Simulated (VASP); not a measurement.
The system is TaF3.

```
CELL_PARAMETERS angstrom
3.90120 0.00000 0.00000
0.00000 3.90120 0.00000
0.00000 0.00000 3.90120
ATOMIC_POSITIONS crystal
Ta 0.00000 0.00000 0.00000
F 0.00000 0.00000 0.50000
F 0.00000 0.50000 0.00000
F 0.50000 0.00000 0.00000
```

- Program: VASP 6.6.1
- Task: single point
- Functional: r2SCAN
- Potentials or basis: VASP PAW PBE potentials, release 64 (Ta_pv, F)
- Cutoff: 900 eV
- k mesh: 10 × 10 × 10
- Occupations: gaussian, width 0.02 eV
- Spin: no spin polarisation

On this cell: pressure 23.4 GPa; largest force zero by symmetry; band gap on the k mesh none (metal or under the smearing width).

The same run follows on a disturbed copy (grid = ENCUT=900 k=10x10x10 ISMEAR=0 SIGMA=0.02 PREC=Accurate EDIFF=1e-08 LREAL=False ADDGRID=False LASPH=True; atoms moved at random, drawn with an rms of 0.1 Å):

```xyz
4
Lattice="3.9012 0.0000 0.0000 0.0000 3.9012 0.0000 0.0000 0.0000 3.9012" Properties=species:S:1:pos:R:3 pbc="T T T"
Ta   -0.0554   -0.0615   -0.0157
F    -0.0860    0.1098    2.0154
F    -0.0991    1.9946   -0.0520
F     2.0412   -0.0294    0.0282
```

**Question.** What changes?

**Answer.** The energy (extrapolated to zero smearing) moves by +195.3 meV/atom; pressure 29.1 GPa; largest force 7.676 eV/Å; band gap on the k mesh none (metal or under the smearing width).

Forces in eV/Å, atoms in the order of the input:
```
Ta   5.645  4.360  2.835
F    0.078 -0.320 -2.918
F    0.107 -3.996  0.142
F   -5.829 -0.045 -0.059
```

Stress tensor (GPa, compression positive):
```
32.76 -0.03 -0.62
-0.03 28.22 -0.73
-0.62 -0.73 26.43
```

Caveats: so large a pressure means that the cell lies far from this level's equilibrium, or that cutoff or potentials fall short (some runs); the potentials were made for another functional, which shifts forces and pressure (some runs); the PAW data sets were made with another functional, which shifts forces and pressure a little (some runs).

Timing: of two timed runs behind this (r2SCAN single point; inputs of 4 atoms), the shorter took 11 min of wall time and the longer 80 min, on one MPI rank of Intel Xeon Platinum 8488C (Sapphire Rapids). Launch command: `mpirun -np 1 vasp_std > vasp.out`. The hosts were shared, so the times are rough.
